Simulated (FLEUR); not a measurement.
# Nb (Im-3m) in FLEUR: further runs

Runs on Nb. Level: SCAN. Tasks: band structure, equation of state.

Program: FLEUR MaX-R8.1 (later development tree). These are calculated values, not measurements. Logs are shortened: lines on timing, memory, paths and dates and some standing lists are left out, and cuts for length are marked.

**What was measured.**

From “Pressure effects on the electronic structure and superconductivity of (TaNb)0.67(HfZrTi)0.33 high entropy alloy”, 2019, arxiv:1910.08312, for a bulk crystal of Nb: bulk modulus 169 GPa.

The results are compared with them further down.

## (1) Starting point

It takes space group Im-3m (No. 229, cubic). Conventional cell: a = 3.328 Å, b = 3.328 Å, c = 3.328 Å, α = 90.00°, β = 90.00°, γ = 90.00°. Nb (site symmetry m-3m) has 8 Nb at 2.88 Å as nearest neighbours.

## (2) Band structure, SCAN

File inp.xml:

```xml
<?xml version="1.0" encoding="UTF-8" standalone="no"?>
<fleurInput fleurInputVersion="0.39">
   <comment>
      Nb                                                                                                  
   </comment>
   <calculationSetup>
      <cutoffs Kmax="4.1" Gmax="12.7" GmaxXC="12.7" numbands="0"/>
      <scfLoop itmax="60" minDistance="0.00001" maxIterBroyd="15" imix="Anderson" alpha="0.05" precondParam="0.0" spinf="2.0" sdNocoIR="T"/>
      <coreElectrons ctail="F" frcor="F" kcrel="0" coretail_lmax="0"/>
      <xcFunctional name="LibXC" relativisticCorrections="F">
         <LibXCName exchange="mgga_x_scan" correlation="mgga_c_scan"/>
         <AuxGGA exchange="117" correlation="130"/>
      </xcFunctional>
      <magnetism jspins="1"/>
      <soc l_soc="F" theta="0.0" phi="0.0" spav="F"/>
      <expertModes spex="0" secvar="F"/>
      <geometryOptimization l_f="F" forcealpha="1.0" forcemix="BFGS" epsdisp="0.00001" epsforce="0.00001"/>
      <ldaU l_linMix="F" mixParam="0.05" spinf="1.0"/>
   </calculationSetup>
   <cell>
      <bzIntegration valenceElectrons="13.0" mode="hist" fermiSmearingEnergy="0.00183747">
         <kPointListSelection listName="default-1"/>
         <!-- k-points included here -->
         <xi:include xmlns:xi="http://www.w3.org/2001/XInclude" href="kpts.xml"> </xi:include>
      </bzIntegration>
      <!-- symmetry operations included here -->
      <xi:include xmlns:xi="http://www.w3.org/2001/XInclude" href="sym.xml"> </xi:include>
      <bulkLattice scale="1.0">
         <bravaisMatrix>
            <row-1>   -3.1444097850281700     3.1444097850281700     3.1444097850281700</row-1>
            <row-2>    3.1444097850281700    -3.1444097850281700     3.1444097850281700</row-2>
            <row-3>    3.1444097850281700     3.1444097850281700    -3.1444097850281700</row-3>
         </bravaisMatrix>
      </bulkLattice>
   </cell>
   <atomSpecies>
      <species name="Niobium (Nb)" element="Nb" atomicNumber="41">
         <mtSphere radius="2.52" gridPoints="833" logIncrement="0.015"/>
         <atomicCutoffs lmax="10" lnonsphr="8"/>
         <electronConfig flipSpins="F">
            <coreConfig>(1s1/2) (2s1/2) (2p1/2) (2p3/2) (3s1/2) (3p1/2) (3p3/2) (3d3/2) (3d5/2)</coreConfig>
            <valenceConfig>(4s1/2) (4p1/2) (4p3/2) (5s1/2) (4d3/2) (4d5/2)</valenceConfig>
            <stateOccupation state="(5s1/2)" spinUp="0.500000" spinDown="0.500000"/>
            <stateOccupation state="(4d3/2)" spinUp="0.800000" spinDown="0.800000"/>
            <stateOccupation state="(4d5/2)" spinUp="1.200000" spinDown="1.200000"/>
         </electronConfig>
         <energyParameters s="5" p="5" d="4" f="4"/>
         <lo type="SCLO" l="0" n="4" eDeriv="0"/>
         <lo type="SCLO" l="1" n="4" eDeriv="0"/>
         <lo type="SCLO" l="1" n="4" eDeriv="1"/>
         <lo type="SCLO" l="2" n="4" eDeriv="2"/>
         <lo type="SCLO" l="3" n="4" eDeriv="2"/>
      </species>
   </atomSpecies>
   <atomGroups>
      <atomGroup species="Niobium (Nb)">
         <relPos label="                   1">.0000000000 .0000000000 .0000000000</relPos>
         <force calculate="T" relaxXYZ="TTT"/>
      </atomGroup>
   </atomGroups>
   <output dos="F" band="F" slice="F">
      <checks vchk="F" cdinf="F"/>
      <bandDOS minEnergy="-.5*Htr" maxEnergy="0.5*Htr" sigma="0.015" storeEVData="T"/>
      <vacuumDOS vacdos="F" integ="F" star="F" nstars="0" locx1="0.0" locy1="0.0" locx2="0.0" locy2="0.0" nstm="0" tworkf="0.0"/>
      <unfoldingBand unfoldBand="F" supercellX="1" supercellY="1" supercellZ="1"/>
      <plotting iplot="0" polar="F">
         <plot TwoD="T" vec1="  1.0  0.0  0.0" vec2="  0.0  1.0  0.0" vec3="  0.0  0.0  1.0" zero="  0.0  0.0  0.0" file="plot"/>
      </plotting>
      <chargeDensitySlicing numkpt="0" minEigenval="0.0" maxEigenval="0.0" nnne="0" pallst="F"/>
      <specialOutput eonly="F"/>
      <moessbauerParams electricFieldGradient="T" isomerShift="T" coreHyperfine="T" valenceHyperfine="T"/>
      <magneticCircularDichroism mcd="F" energyLo="-10.0" energyUp="0.0"/>
   </output>
  <!-- We include the file relax.xml here to enable relaxations (see documentation) -->
  <xi:include xmlns:xi="http://www.w3.org/2001/XInclude" href="relax.xml"> <xi:fallback/> </xi:include>
</fleurInput>
```

File crystal.txt:

```
Nb
&input cartesian=F /
-1.6639500000  1.6639500000  1.6639500000
1.6639500000  -1.6639500000  1.6639500000
1.6639500000  1.6639500000  -1.6639500000
1.8897261246
1.0 1.0 1.0

1
41 0.0000000000  0.0000000000  0.0000000000

&kpt div1=11 div2=11 div3=11 gamma=T /
```

File inp.xml (bands):

```
<?xml version="1.0" encoding="UTF-8" standalone="no"?>
<fleurInput fleurInputVersion="0.39">
   <comment>
      Nb                                                                                                  
   </comment>
   <calculationSetup>
      <cutoffs Kmax="4.1" Gmax="12.7" GmaxXC="12.7" numbands="0"/>
      <scfLoop itmax="60" minDistance="0.00001" maxIterBroyd="15" imix="Anderson" alpha="0.05" precondParam="0.0" spinf="2.0" sdNocoIR="T"/>
      <coreElectrons ctail="F" frcor="F" kcrel="0" coretail_lmax="0"/>
      <xcFunctional name="LibXC" relativisticCorrections="F">
         <LibXCName exchange="mgga_x_scan" correlation="mgga_c_scan"/>
         <AuxGGA exchange="117" correlation="130"/>
      </xcFunctional>
      <magnetism jspins="1"/>
      <soc l_soc="F" theta="0.0" phi="0.0" spav="F"/>
      <expertModes spex="0" secvar="F"/>
      <geometryOptimization l_f="F" forcealpha="1.0" forcemix="BFGS" epsdisp="0.00001" epsforce="0.00001"/>
      <ldaU l_linMix="F" mixParam="0.05" spinf="1.0"/>
   </calculationSetup>
   <cell>
      <bzIntegration valenceElectrons="13.0" mode="hist" fermiSmearingEnergy="0.00183747">
         <kPointListSelection listName="path-1"/>
         <!-- k-points included here -->
         <xi:include xmlns:xi="http://www.w3.org/2001/XInclude" href="kpts.xml"> </xi:include>
      </bzIntegration>
      <!-- symmetry operations included here -->
      <xi:include xmlns:xi="http://www.w3.org/2001/XInclude" href="sym.xml"> </xi:include>
      <bulkLattice scale="1.0">
         <bravaisMatrix>
            <row-1>   -3.1444097850281700     3.1444097850281700     3.1444097850281700</row-1>
            <row-2>    3.1444097850281700    -3.1444097850281700     3.1444097850281700</row-2>
            <row-3>    3.1444097850281700     3.1444097850281700    -3.1444097850281700</row-3>
         </bravaisMatrix>
      </bulkLattice>
   </cell>
   <atomSpecies>
      <species name="Niobium (Nb)" element="Nb" atomicNumber="41">
         <mtSphere radius="2.52" gridPoints="833" logIncrement="0.015"/>
         <atomicCutoffs lmax="10" lnonsphr="8"/>
         <electronConfig flipSpins="F">
            <coreConfig>(1s1/2) (2s1/2) (2p1/2) (2p3/2) (3s1/2) (3p1/2) (3p3/2) (3d3/2) (3d5/2)</coreConfig>
            <valenceConfig>(4s1/2) (4p1/2) (4p3/2) (5s1/2) (4d3/2) (4d5/2)</valenceConfig>
            <stateOccupation state="(5s1/2)" spinUp="0.500000" spinDown="0.500000"/>
            <stateOccupation state="(4d3/2)" spinUp="0.800000" spinDown="0.800000"/>
            <stateOccupation state="(4d5/2)" spinUp="1.200000" spinDown="1.200000"/>
         </electronConfig>
         <energyParameters s="5" p="5" d="4" f="4"/>
         <lo type="SCLO" l="0" n="4" eDeriv="0"/>
         <lo type="SCLO" l="1" n="4" eDeriv="0"/>
         <lo type="SCLO" l="1" n="4" eDeriv="1"/>
         <lo type="SCLO" l="2" n="4" eDeriv="2"/>
         <lo type="SCLO" l="3" n="4" eDeriv="2"/>
      </species>
   </atomSpecies>
   <atomGroups>
      <atomGroup species="Niobium (Nb)">
         <relPos label="                   1">.0000000000 .0000000000 .0000000000</relPos>
         <force calculate="T" relaxXYZ="TTT"/>
      </atomGroup>
   </atomGroups>
   <output dos="F" band="T" slice="F">
      <checks vchk="F" cdinf="F"/>
      <bandDOS minEnergy="-.5*Htr" maxEnergy="0.5*Htr" sigma="0.015" storeEVData="T"/>
      <vacuumDOS vacdos="F" integ="F" star="F" nstars="0" locx1="0.0" locy1="0.0" locx2="0.0" locy2="0.0" nstm="0" tworkf="0.0"/>
      <unfoldingBand unfoldBand="F" supercellX="1" supercellY="1" supercellZ="1"/>
      <plotting iplot="0" polar="F">
         <plot TwoD="T" vec1="  1.0  0.0  0.0" vec2="  0.0  1.0  0.0" vec3="  0.0  0.0  1.0" zero="  0.0  0.0  0.0" file="plot"/>
      </plotting>
      <chargeDensitySlicing numkpt="0" minEigenval="0.0" maxEigenval="0.0" nnne="0" pallst="F"/>
      <specialOutput eonly="F"/>
      <moessbauerParams electricFieldGradient="T" isomerShift="T" coreHyperfine="T" valenceHyperfine="T"/>
      <magneticCircularDichroism mcd="F" energyLo="-10.0" energyUp="0.0"/>
   </output>
  <!-- We include the file relax.xml here to enable relaxations (see documentation) -->
  <xi:include xmlns:xi="http://www.w3.org/2001/XInclude" href="relax.xml"> <xi:fallback/> </xi:include>
</fleurInput>
```

Potentials or basis: all-electron, FLAPW.

The run is started by

```
$ inpgen -f crystal.txt -profile fastHighL
$ # inp.xml edited to the form shown
$ fleur_MPI
$ fleur_MPI   # second run, on inp.xml (bands)
```

Log:

```text
Welcome to FLEUR        (www.flapw.de)
      MaX-Release 8.1          (www.max-centre.eu)
 func_ids         267         263         267         263
 MetaGGA potential functional detected - V_tau will be computed
 Auxiliary Potential for radial basis: exchange=         117  correlation=         130
The functional 'SCAN exchange of Sun, Ruzsinszky, and Perdew' is an exchange functional, it belongs to the 'MGGA' family and is defined in the reference(s):
[1] J. Sun, A. Ruzsinszky, and J. P. Perdew.,  Phys. Rev. Lett. 115, 036402 (2015)
The functional 'SCAN correlation of Sun, Ruzsinszky, and Perdew' is a correlation functional, it belongs to the 'MGGA' family and is defined in the reference(s):
[1] J. Sun, A. Ruzsinszky, and J. P. Perdew.,  Phys. Rev. Lett. 115, 036402 (2015)
 Using same functional for VXC and EXC

 ========== k-point set info ==========
 Selected k-point list: default-1
 k-point list type: mesh
 11 x 11 x 11
 Number of k points: 56

 ------------Calculation Setup---------------------------
 Number of MPI-tasks      :            1
 Number of PE/node        :            1
 Number of OMP-threads    :            1
 Most efficient MPI parallelization for:
           1           2           4           7           8          14          28          56
 Additional eigenvalue parallelization possible
 Number of basis functions:          185
 Approximate size of matrices (H+S) per k-point:         0.001 GB
 --------------------------------------------------------
The functional 'Hammer, Hansen, and Norskov' is an exchange functional, it belongs to the 'GGA' family and is defined in the reference(s):
[1] B. Hammer, L. B. Hansen, and J. K. Nørskov.,  Phys. Rev. B 59, 7413 (1999)
The functional 'Perdew, Burke & Ernzerhof' is a correlation functional, it belongs to the 'GGA' family and is defined in the reference(s):
[1] J. P. Perdew, K. Burke, and M. Ernzerhof.,  Phys. Rev. Lett. 77, 3865 (1996)
[2] J. P. Perdew, K. Burke, and M. Ernzerhof.,  Phys. Rev. Lett. 78, 1396 (1997)
 Using same functional for VXC and EXC
 Using auxiliary GGA potential for the first iteration of MetaGGA calculation.
 Reset of history
 Reset of history
 Iteration:     1   Distance:      29.06400606 me/bohr^3
The functional 'Hammer, Hansen, and Norskov' is an exchange functional, it belongs to the 'GGA' family and is defined in the reference(s):
[1] B. Hammer, L. B. Hansen, and J. K. Nørskov.,  Phys. Rev. B 59, 7413 (1999)
The functional 'Perdew, Burke & Ernzerhof' is a correlation functional, it belongs to the 'GGA' family and is defined in the reference(s):
[1] J. P. Perdew, K. Burke, and M. Ernzerhof.,  Phys. Rev. Lett. 77, 3865 (1996)
[2] J. P. Perdew, K. Burke, and M. Ernzerhof.,  Phys. Rev. Lett. 78, 1396 (1997)
 Using same functional for VXC and EXC
 Iteration:     2   Distance:      27.49586196 me/bohr^3
The functional 'Hammer, Hansen, and Norskov' is an exchange functional, it belongs to the 'GGA' family and is defined in the reference(s):
[1] B. Hammer, L. B. Hansen, and J. K. Nørskov.,  Phys. Rev. B 59, 7413 (1999)
The functional 'Perdew, Burke & Ernzerhof' is a correlation functional, it belongs to the 'GGA' family and is defined in the reference(s):
[1] J. P. Perdew, K. Burke, and M. Ernzerhof.,  Phys. Rev. Lett. 77, 3865 (1996)
[2] J. P. Perdew, K. Burke, and M. Ernzerhof.,  Phys. Rev. Lett. 78, 1396 (1997)
 Using same functional for VXC and EXC
 Iteration:     3   Distance:      26.04538986 me/bohr^3
The functional 'Hammer, Hansen, and Norskov' is an exchange functional, it belongs to the 'GGA' family and is defined in the reference(s):
[1] B. Hammer, L. B. Hansen, and J. K. Nørskov.,  Phys. Rev. B 59, 7413 (1999)
The functional 'Perdew, Burke & Ernzerhof' is a correlation functional, it belongs to the 'GGA' family and is defined in the reference(s):
[1] J. P. Perdew, K. Burke, and M. Ernzerhof.,  Phys. Rev. Lett. 77, 3865 (1996)
[2] J. P. Perdew, K. Burke, and M. Ernzerhof.,  Phys. Rev. Lett. 78, 1396 (1997)
 Using same functional for VXC and EXC
 Iteration:     4   Distance:       7.35655890 me/bohr^3
The functional 'Hammer, Hansen, and Norskov' is an exchange functional, it belongs to the 'GGA' family and is defined in the reference(s):
[1] B. Hammer, L. B. Hansen, and J. K. Nørskov.,  Phys. Rev. B 59, 7413 (1999)
The functional 'Perdew, Burke & Ernzerhof' is a correlation functional, it belongs to the 'GGA' family and is defined in the reference(s):
[1] J. P. Perdew, K. Burke, and M. Ernzerhof.,  Phys. Rev. Lett. 77, 3865 (1996)
[2] J. P. Perdew, K. Burke, and M. Ernzerhof.,  Phys. Rev. Lett. 78, 1396 (1997)
 Using same functional for VXC and EXC
 Iteration:     5   Distance:       7.34802221 me/bohr^3
The functional 'Hammer, Hansen, and Norskov' is an exchange functional, it belongs to the 'GGA' family and is defined in the reference(s):
[... 81 lines left out ...]
 Using same functional for VXC and EXC
 Iteration:    17   Distance:       0.00013363 me/bohr^3
The functional 'Hammer, Hansen, and Norskov' is an exchange functional, it belongs to the 'GGA' family and is defined in the reference(s):
[1] B. Hammer, L. B. Hansen, and J. K. Nørskov.,  Phys. Rev. B 59, 7413 (1999)
The functional 'Perdew, Burke & Ernzerhof' is a correlation functional, it belongs to the 'GGA' family and is defined in the reference(s):
[1] J. P. Perdew, K. Burke, and M. Ernzerhof.,  Phys. Rev. Lett. 77, 3865 (1996)
[2] J. P. Perdew, K. Burke, and M. Ernzerhof.,  Phys. Rev. Lett. 78, 1396 (1997)
 Using same functional for VXC and EXC
 Iteration:    18   Distance:       0.00005308 me/bohr^3
The functional 'Hammer, Hansen, and Norskov' is an exchange functional, it belongs to the 'GGA' family and is defined in the reference(s):
[1] B. Hammer, L. B. Hansen, and J. K. Nørskov.,  Phys. Rev. B 59, 7413 (1999)
The functional 'Perdew, Burke & Ernzerhof' is a correlation functional, it belongs to the 'GGA' family and is defined in the reference(s):
[1] J. P. Perdew, K. Burke, and M. Ernzerhof.,  Phys. Rev. Lett. 77, 3865 (1996)
[2] J. P. Perdew, K. Burke, and M. Ernzerhof.,  Phys. Rev. Lett. 78, 1396 (1997)
 Using same functional for VXC and EXC
 Iteration:    19   Distance:       0.00001856 me/bohr^3
The functional 'Hammer, Hansen, and Norskov' is an exchange functional, it belongs to the 'GGA' family and is defined in the reference(s):
[1] B. Hammer, L. B. Hansen, and J. K. Nørskov.,  Phys. Rev. B 59, 7413 (1999)
The functional 'Perdew, Burke & Ernzerhof' is a correlation functional, it belongs to the 'GGA' family and is defined in the reference(s):
[1] J. P. Perdew, K. Burke, and M. Ernzerhof.,  Phys. Rev. Lett. 77, 3865 (1996)
[2] J. P. Perdew, K. Burke, and M. Ernzerhof.,  Phys. Rev. Lett. 78, 1396 (1997)
 Using same functional for VXC and EXC
 Iteration:    20   Distance:       0.00000435 me/bohr^3

 ********************************************************************
 Run finished successfully
 Stop message:
   all done
 ********************************************************************
```

It took 23 s on 1 thread of Arm Neoverse V1, shared host; peak memory 0.08 GiB.

What came out:

- Free energy: -103974.1697 eV
- Band gap along the path: none (metal or under the smearing width)
- Valence electrons inside the program's atomic spheres: Nb 11.04 (radii Nb 2.52 bohr)

Levels at the corners of the path, in eV from the Fermi level:
| point | band 2 | band 3 | band 4 | band 5 | band 6 | band 7 | band 8 | band 9 | band 10 | band 11 |
| --- | --- | --- | --- | --- | --- | --- | --- | --- | --- | --- |
| Γ | -30.71 | -30.71 | -30.71 | -6.20 | 0.44 | 0.44 | 0.44 | 3.57 | 3.57 | 14.75 |
| H | -31.65 | -31.65 | -31.65 | -3.65 | -3.65 | 5.80 | 5.80 | 5.80 | 9.19 | 9.19 |
| N | -32.07 | -31.14 | -30.73 | -3.77 | -1.64 | 2.20 | 3.54 | 4.28 | 6.59 | 12.05 |
| Γ | -30.71 | -30.71 | -30.71 | -6.20 | 0.44 | 0.44 | 0.44 | 3.57 | 3.57 | 14.75 |
| P | -31.40 | -31.40 | -31.40 | -1.13 | -1.13 | -1.13 | 4.42 | 4.42 | 9.66 | 12.24 |
| H | -31.65 | -31.65 | -31.65 | -3.65 | -3.65 | 5.80 | 5.80 | 5.80 | 9.19 | 9.19 |
| P | -31.40 | -31.40 | -31.40 | -1.13 | -1.13 | -1.13 | 4.42 | 4.42 | 9.66 | 12.24 |
| N | -32.07 | -31.14 | -30.73 | -3.77 | -1.64 | 2.20 | 3.54 | 4.28 | 6.59 | 12.05 |

Core levels (eV from the Fermi level):
```csv
atom,levels
1 Nb,"1s1/2 -18797.1, 2s1/2 -2625.4, 2p1/2 -2408.6, 2p3/2 -2312.8, 3s1/2 -434.8, 3p1/2 -353.2, 3p3/2 -337.7, 3d3/2 -193.8, 3d5/2 -190.9"
```

Caveat: the meta-GGA is that of a development version, with a GGA for the radial functions and cores and without core tails.

## (3) Equation of state, SCAN, 17.32 Å³/atom (volume scaled by 0.94)

Changes to inp.xml since step 2:

```diff
@@ -27,3 +27,3 @@
       <xi:include xmlns:xi="http://www.w3.org/2001/XInclude" href="sym.xml"> </xi:include>
-      <bulkLattice scale="1.0">
+      <bulkLattice scale="0.9795861087">
          <bravaisMatrix>
@@ -37,3 +37,3 @@
       <species name="Niobium (Nb)" element="Nb" atomicNumber="41">
-         <mtSphere radius="2.52" gridPoints="833" logIncrement="0.015"/>
+         <mtSphere radius="2.47" gridPoints="833" logIncrement="0.015"/>
          <atomicCutoffs lmax="10" lnonsphr="8"/>
```

Potentials or basis: all-electron, FLAPW.

The run is started by

```
$ inpgen -f crystal.txt -profile fastHighL
$ # inp.xml edited to the form shown
$ fleur_MPI
```

Wall time 19 s (1 thread of Arm Neoverse V1, shared host); peak memory 0.08 GiB.

Results (log left out):

```yaml
Free_energy: -103974.1604 eV
Band_gap_on_the_k_mesh: none (metal or under the smearing width)
Valence_electrons_inside_the_program's_atomic_spheres: Nb 11.01 (radii Nb 2.47 bohr)
```

Caveat: the meta-GGA is that of a development version, with a GGA for the radial functions and cores and without core tails.

## (4) Equation of state, SCAN, 17.69 Å³/atom (volume scaled by 0.96)

Changes to inp.xml since step 3:

```diff
@@ -27,3 +27,3 @@
       <xi:include xmlns:xi="http://www.w3.org/2001/XInclude" href="sym.xml"> </xi:include>
-      <bulkLattice scale="0.9795861087">
+      <bulkLattice scale="0.9864848297">
          <bravaisMatrix>
```

The run is started by

```
$ inpgen -f crystal.txt -profile fastHighL
$ # inp.xml edited to the form shown
$ fleur_MPI
```

It took 19 s on 1 thread of Arm Neoverse V1, shared host; peak memory 0.09 GiB.

The run converged. Its results:

```yaml
Free_energy: -103974.1712 eV
Band_gap_on_the_k_mesh: none (metal or under the smearing width)
Valence_electrons_inside_the_program's_atomic_spheres: Nb 10.97 (radii Nb 2.47 bohr)
```

Caveat: the meta-GGA is that of a development version, with a GGA for the radial functions and cores and without core tails.

[end of part 1 of 2]
